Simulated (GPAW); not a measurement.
# AlAs (F-43m) in GPAW: notebook

The runs below take AlAs through relaxation of cell and atoms, with PBE, LDA, PBEsol.

Program: GPAW 26.7.0. These are calculated values, not measurements. Logs are shortened: lines on timing, memory, paths and dates and some standing lists are left out, and cuts for length are marked. The log counts tension as positive stress, the text compression.

### Step 1. Starting point

The structure is cubic, space group F-43m (No. 216). Conventional cell: a = 5.661 Å, b = 5.661 Å, c = 5.661 Å, α = 90.00°, β = 90.00°, γ = 90.00°. As (site symmetry -43m) has 4 Al at 2.45 Å as nearest neighbours. Around Al (site symmetry -43m) lie 4 As at 2.45 Å.

### Step 2. Relaxation of cell and atoms, PBE

Contents of run.py:

```python
from ase.filters import FrechetCellFilter
from ase.io import read, write
from ase.optimize import BFGS
from gpaw import GPAW, PW

atoms = read('AlAs.xyz')

calc = GPAW(mode=PW(600),
            xc='PBE',
            kpts={'size': (8, 8, 8), 'gamma': True},
            occupations={'name': 'fermi-dirac', 'width': 0.05},
            nbands=11,
            convergence={'density': 1e-05, 'forces': 0.0001},
            maxiter=150,
            txt='gpaw.txt')
atoms.calc = calc
opt = BFGS(FrechetCellFilter(atoms), trajectory='relax.traj', logfile='-')
done = opt.run(fmax=0.05, steps=40)
calc.write('gs.gpw')
write('result.traj', atoms)
print('Converged:', done)
print('Cell:', atoms.cell.cellpar().round(4))
print('Volume:', round(atoms.get_volume(), 4))
print(atoms.get_scaled_positions().round(5))
```

Contents of AlAs.xyz:

```xyz
2
Lattice="0.0000000000 2.8304000000 2.8304000000 2.8304000000 0.0000000000 2.8304000000 2.8304000000 2.8304000000 0.0000000000" Properties=species:S:1:pos:R:3 pbc="T T T"
As     4.2456000000      4.2456000000      4.2456000000
Al     0.0000000000      0.0000000000      0.0000000000
```

Potentials or basis: GPAW PAW data sets (gpaw-data 1.2.1), pw.

Started as:

```bash
> OMP_NUM_THREADS=1 python run.py
```

gpaw.txt:

```text
__  _  _
 | _ |_)|_||  |
 |__||  | ||/\| - 26.7.0

Input parameters:
  mode=PW(ecut=600.0),
  convergence={'density': 1e-05, 'forces': 0.0001},
  kpts=MonkhorstPack(size=(8, 8, 8), gamma=True),
  maxiter=150,
  nbands=11,
  occupations=Occupations(name='fermi-dirac', width=0.05),
  xc=XC(name='PBE')

Diagonalizing LCAO Hamiltonian
Converting LCAO to pw mode

                    As

       Al

Atoms  # Å, Bohr magnetons
|   | symbol |        x |        y |        z |    initial magnetic moments |
|---|--------|----------|----------|----------|-----------------------------|
| 0 |     As | 4.245600 | 4.245600 | 4.245600 | ( 0.0000,  0.0000,  0.0000) |
| 1 |     Al | 0.000000 | 0.000000 | 0.000000 | ( 0.0000,  0.0000,  0.0000) |

Unit cell  # Å
| periodic |        x |        y |        z |  lengths |    angles |
|----------|----------|----------|----------|----------|-----------|
|      yes | 0.000000 | 2.830400 | 2.830400 | 4.002790 | 60.000000 |
|      yes | 2.830400 | 0.000000 | 2.830400 | 4.002790 | 60.000000 |
|      yes | 2.830400 | 2.830400 | 0.000000 | 4.002790 | 60.000000 |

Number of symmetries: 24
Symmetry operations  # r_c * U_cc + t_c -> r_c
|    | kind |            matrix            |
|----|------|------------------------------|
|  0 |  E   |  1, 0, 0,  0, 1, 0,  0, 0, 1 |
|  1 |  σ   |  1, 0, 0,  0, 0, 1,  0, 1, 0 |
|  2 |  σ   |  1, 0,-1,  0, 1,-1,  0, 0,-1 |
|  3 |  C3  |  1, 0,-1,  0, 0,-1,  0, 1,-1 |
|  4 |  C3  |  1,-1, 0,  0,-1, 1,  0,-1, 0 |
|  5 |  σ   |  1,-1, 0,  0,-1, 0,  0,-1, 1 |
|  6 |  σ   |  0, 1, 0,  1, 0, 0,  0, 0, 1 |
|  7 |  C3  |  0, 1, 0,  0, 0, 1,  1, 0, 0 |
|  8 |  C2  |  0, 1,-1,  1, 0,-1,  0, 0,-1 |
[... 148 lines left out ...]
SCF iterations
|iter     | |      energy | eigst |  dens |force |
|---------|-|-------------|-------|-------|------|
|iter:   1| |   -9.477341 | -0.44 |       |      |
|iter:   2| |   -9.453215 | -2.65 | -0.83 |      |
|iter:   3| |   -9.350232 | -2.06 | -0.86 |      |
|iter:   4| |   -9.351282 | -3.49 | -1.47 |      |
|iter:   5| |   -9.351438c| -4.56 | -2.02 |      |
|iter:   6| |   -9.351448c| -6.14 | -2.83 |      |
|iter:   7| |   -9.351449c| -7.71c| -3.75 |      |
|iter:   8| |   -9.351449c| -8.55c| -4.17 |      |
|iter:   9| |   -9.351449c| -9.11c| -5.25c|      |
|iter:  10| |   -9.351449c| -9.42c| -5.70c|-16.13c|

Converged in 10 steps
Energy contributions relative to reference atoms: (reference = -68106.396865)

Energy contributions:
  Kinetic:          19.512006
  Coulomb:         -17.294915
  Zero:             -0.014479
  External:          0.000000
  Xc:              -11.554061
  Entropy:          -0.000000
  Spinorbit:         0.000000
  ----------------------------
  Free energy:      -9.351449
  Extrapolated:     -9.351449
[... 26 lines left out ...]
Stress tensor  # eV/Ang^3
|         x |         y |         z |
|-----------|-----------|-----------|
| -0.018149 | -0.000000 |  0.000000 |
[... 40 lines left out ...]
|  8 |  C2  |  0, 1,-1,  1, 0,-1,  0, 0,-1 |
[... 148 lines left out ...]
SCF iterations
|iter     | |      energy | eigst |  dens |force |
|---------|-|-------------|-------|-------|------|
|iter:   1| |   -9.359391 | -2.96 |       |      |
|iter:   2| |   -9.359167 | -5.42 | -2.18 |      |
|iter:   3| |   -9.357932c| -4.32 | -2.22 |      |
|iter:   4| |   -9.357885c| -5.75 | -2.91 |      |
|iter:   5| |   -9.357880c| -6.67 | -3.42 |      |
|iter:   6| |   -9.357880c| -7.69c| -3.96 |      |
|iter:   7| |   -9.357880c| -8.67c| -4.98 |      |
|iter:   8| |   -9.357880c| -9.36c| -5.42c|      |
|iter:   9| |   -9.357880c|-10.46c| -6.51c|-16.13c|

Converged in 9 steps
Energy contributions relative to reference atoms: (reference = -68106.396865)

Energy contributions:
  Kinetic:          18.595511
  Coulomb:         -16.544593
  Zero:             -0.013870
  External:          0.000000
  Xc:              -11.394928
  Entropy:          -0.000000
  Spinorbit:         0.000000
  ----------------------------
  Free energy:      -9.357880
  Extrapolated:     -9.357880
[... 26 lines left out ...]
Stress tensor  # eV/Ang^3
|         x |         y |         z |
|-----------|-----------|-----------|
| -0.013842 |  0.000000 |  0.000000 |
|  0.000000 | -0.013842 |  0.000000 |
|  0.000000 |  0.000000 | -0.013842 |

Forces  # eV/Ang
|       x |        y |       z |
|---------|----------|---------|
| 0.00000 |  0.00000 | 0.00000 |  # As   0
| 0.00000 | -0.00000 | 0.00000 |  # Al   1

Interpolating wave functions to new cell

                    As

       Al

Atoms  # Å, Bohr magnetons
|   | symbol |        x |         y |        z |    initial magnetic moments |
|---|--------|----------|-----------|----------|-----------------------------|
| 0 |     As | 4.300071 |  4.300071 | 4.300071 | ( 0.0000,  0.0000,  0.0000) |
| 1 |     Al | 0.000000 | -0.000000 | 0.000000 | ( 0.0000,  0.0000,  0.0000) |

Unit cell  # Å
| periodic |         x |         y |         z |  lengths |    angles |
|----------|-----------|-----------|-----------|----------|-----------|
|      yes | -0.000000 |  2.866714 |  2.866714 | 4.054146 | 60.000000 |
|      yes |  2.866714 | -0.000000 |  2.866714 | 4.054146 | 60.000000 |
|      yes |  2.866714 |  2.866714 | -0.000000 | 4.054146 | 60.000000 |

Number of symmetries: 24
Symmetry operations  # r_c * U_cc + t_c -> r_c
|    | kind |            matrix            |
|----|------|------------------------------|
|  0 |  E   |  1, 0, 0,  0, 1, 0,  0, 0, 1 |
|  1 |  σ   |  1, 0, 0,  0, 0, 1,  0, 1, 0 |
|  2 |  σ   |  1, 0,-1,  0, 1,-1,  0, 0,-1 |
|  3 |  C3  |  1, 0,-1,  0, 0,-1,  0, 1,-1 |
|  4 |  C3  |  1,-1, 0,  0,-1, 1,  0,-1, 0 |
|  5 |  σ   |  1,-1, 0,  0,-1, 0,  0,-1, 1 |
|  6 |  σ   |  0, 1, 0,  1, 0, 0,  0, 0, 1 |
|  7 |  C3  |  0, 1, 0,  0, 0, 1,  1, 0, 0 |
|  8 |  C2  |  0, 1,-1,  1, 0,-1,  0, 0,-1 |
[... 148 lines left out ...]
SCF iterations
|iter     | |      energy | eigst |  dens |force |
|---------|-|-------------|-------|-------|------|
|iter:   1| |   -9.384454 | -1.93 |       |      |
|iter:   2| |   -9.381922 | -4.34 | -1.65 |      |
|iter:   3| |   -9.368120 | -3.26 | -1.69 |      |
|iter:   4| |   -9.367593 | -4.69 | -2.38 |      |
|iter:   5| |   -9.367537c| -5.61 | -2.90 |      |
|iter:   6| |   -9.367536c| -6.60 | -3.43 |      |
|iter:   7| |   -9.367536c| -7.57c| -4.44 |      |
|iter:   8| |   -9.367536c| -8.26c| -4.88 |      |
|iter:   9| |   -9.367536c| -9.35c| -5.97c|      |
|iter:  10| |   -9.367536c|-10.05c| -6.38c|-16.37c|

Converged in 10 steps
Energy contributions relative to reference atoms: (reference = -68106.396865)

Energy contributions:
  Kinetic:          15.651151
  Coulomb:         -14.132532
  Zero:             -0.011867
  External:          0.000000
  Xc:              -10.874288
  Entropy:          -0.000000
  Spinorbit:         0.000000
  ----------------------------
  Free energy:      -9.367536
  Extrapolated:     -9.367536
[... 26 lines left out ...]
Stress tensor  # eV/Ang^3
|         x |         y |         z |
|-----------|-----------|-----------|
| -0.000570 | -0.000000 |  0.000000 |
| -0.000000 | -0.000570 |  0.000000 |
|  0.000000 |  0.000000 | -0.000570 |

Forces  # eV/Ang
|        x |        y |        z |
|----------|----------|----------|
| -0.00000 | -0.00000 | -0.00000 |  # As   0
| -0.00000 |  0.00000 | -0.00000 |  # Al   1

# Writing to gs.gpw (mode='')
```

stdout:

```text
Step          Energy          fmax
BFGS:    0       -9.351449        0.411518
BFGS:    1       -9.357880        0.316634
BFGS:    2       -9.367536        0.013438
Converged: True
Cell: [ 4.0541  4.0541  4.0541 60.     60.     60.    ]
Volume: 47.1176
[[0.75 0.75 0.75]
 [0.   0.   0.  ]]
```

It took 23 s on 1 thread of Arm Neoverse V2, shared host; peak memory 0.17 GiB.

Results:

```
Free energy                            : -9.3675 eV
Relaxed volume                         : 23.56 Å³/atom
Relaxed cell                           : a = 4.054 Å, b = 4.054 Å, c = 4.054 Å, α = 60.00°, β = 60.00°, γ = 60.00°
Space group after relaxing (to 0.05 Å) : F-43m (No. 216)
Energy gained by relaxing              : 8.0 meV/atom
Ionic steps                            : 3
Pressure after relaxing                : 0.1 GPa
Band gap on the k mesh                 : 1.50 eV, indirect (least direct gap 1.76 eV)
```

The path:
```tsv
step	energy change (eV)	largest force (eV/Å)	pressure (GPa)	volume (Å³)
1	0.0000	0.0000	2.91	45.35
2	-0.0064	0.0000	2.22	45.75
3	-0.0161	0.0000	0.09	47.12
```

Final structure:
```
CELL_PARAMETERS angstrom
0.00000 2.86671 2.86671
2.86671 0.00000 2.86671
2.86671 2.86671 0.00000
ATOMIC_POSITIONS crystal
As 0.75000 0.75000 0.75000
Al 0.00000 0.00000 0.00000
```

Caveat: the real-space grid changes only in steps as the cell moves. Zero-point motion and thermal expansion aren't in these numbers.

(Continued in part 2 of 2.)
